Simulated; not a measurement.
ScF3: equation of state with PBEsol

The system is ScF3.

```xyz
4
Lattice="4.0125 0.0000 0.0000 0.0000 4.0125 0.0000 0.0000 0.0000 4.0125" Properties=species:S:1:pos:R:3 pbc="T T T"
Sc    0.0000    0.0000    0.0000
F     0.0000    0.0000    2.0062
F     0.0000    2.0062    0.0000
F     2.0062    0.0000    0.0000
```

| Quantity | Value |
| --- | --- |
| Program | unnamed code |
| Task | equation of state |
| Functional | PBEsol |
| Potentials or basis | all-electron LAPW, scalar-relativistic |
| Basis error allowed | 0.001 eV/atom |
| k mesh | 7 × 7 × 7 |
| Occupations | fermi-dirac, width 0.05 eV |
| Spin | no spin polarisation |

```
Equilibrium volume                      : 16.25 Å³/atom
Bulk modulus                            : 96 GPa
Pressure derivative of the bulk modulus : 4.4
```

Energy against volume, from the lowest point:
```csv
volume (Å³/atom),energy (meV/atom)
15.181,23.54
15.504,10.91
15.827,3.23
16.150,0.00
16.473,0.76
16.796,5.11
17.119,12.67
```

All runs of the series together: 92 s on 2 threads of Intel(R) Xeon(R) Processor @ 2.50GHz (Skylake/Cascade Lake), with other jobs on the host.

Zero-point motion and thermal expansion aren't in these numbers.
